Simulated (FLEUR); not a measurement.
# InRh: band structure with SCAN

The system is InRh.

```
In Rh
1.0
     3.19600    0.00000    0.00000
     0.00000    3.19600    0.00000
     0.00000    0.00000    3.19600
In Rh
1 1
Direct
  0.50000 0.50000 0.50000
  0.00000 0.00000 0.00000
```

- Program: FLEUR MaX-R8.1 (later development tree)
- Task: band structure
- Functional: SCAN
- Potentials or basis: all-electron
- Basis: FLAPW
- Kmax: 4.28 1/bohr
- k mesh: 8 × 8 × 8
- Occupations: fermi-dirac, width 0.05 eV
- Spin: no spin polarisation
- Gmax: 13.3 1/bohr
- Muffin-tin radii: In 2.29, Rh 2.55 bohr
- lmax: In 9, Rh 10
- lnonsphr: In 9, Rh 10
- Local orbitals a species: In 5, Rh 5
- Max iterations: 80
- Mixing factor: 0.05
- Mixer: Anderson
- Mixer history: 30
- Density convergence: 0.0001 me/bohr^3

```
Band gap along the path                               : none (metal or under the smearing width)
Valence electrons inside the program's atomic spheres : In 18.70; Rh 16.06 (radii In 2.29, Rh 2.55 bohr)
```

Levels at the corners of the path, in eV from the Fermi level:
| point | band 15 | band 16 | band 17 | band 18 | band 19 | band 20 | band 21 | band 22 | band 23 | band 24 |
| --- | --- | --- | --- | --- | --- | --- | --- | --- | --- | --- |
| Γ | -3.61 | -3.61 | -1.39 | -1.39 | -1.39 | 4.80 | 4.80 | 4.80 | 11.71 | 12.12 |
| X | -6.60 | -3.61 | -2.84 | -2.84 | -1.51 | 0.04 | 10.44 | 11.36 | 11.36 | 12.02 |
| M | -3.22 | -2.56 | -2.56 | -1.99 | -1.99 | -0.55 | 3.13 | 3.73 | 10.60 | 12.06 |
| Γ | -3.61 | -3.61 | -1.39 | -1.39 | -1.39 | 4.80 | 4.80 | 4.80 | 11.71 | 12.12 |
| R | -5.11 | -5.11 | -0.49 | -0.49 | 0.62 | 4.27 | 4.27 | 4.27 | 5.91 | 5.91 |
| X | -6.60 | -3.61 | -2.84 | -2.84 | -1.51 | 0.04 | 10.44 | 11.36 | 11.36 | 12.02 |
| M | -3.22 | -2.56 | -2.56 | -1.99 | -1.99 | -0.55 | 3.13 | 3.73 | 10.60 | 12.06 |
| R | -5.11 | -5.11 | -0.49 | -0.49 | 0.62 | 4.27 | 4.27 | 4.27 | 5.91 | 5.91 |

Core levels (eV from the Fermi level):
```csv
atom,levels
1 In,"1s1/2 -27734.5, 2s1/2 -4147.9, 2p1/2 -3867.3, 2p3/2 -3656.4, 3s1/2 -783.8, 3p1/2 -670.6, 3p3/2 -632.5, 3d3/2 -432.6, 3d5/2 -424.8"
2 Rh,"1s1/2 -23023.8, 2s1/2 -3333.6, 2p1/2 -3085.6, 2p3/2 -2941.0, 3s1/2 -592.3, 3p1/2 -495.3, 3p3/2 -470.5, 3d3/2 -299.0, 3d5/2 -294.1"
```

Run time: 59 s on 1 thread of Intel(R) Xeon(R) Processor @ 2.70GHz, on a shared host, peak memory 0.09 GiB.

Caveat: the meta-GGA is that of a development version, with a GGA for the radial functions and cores and without core tails; spin-orbit coupling is left out, which moves the levels of the heavy elements.
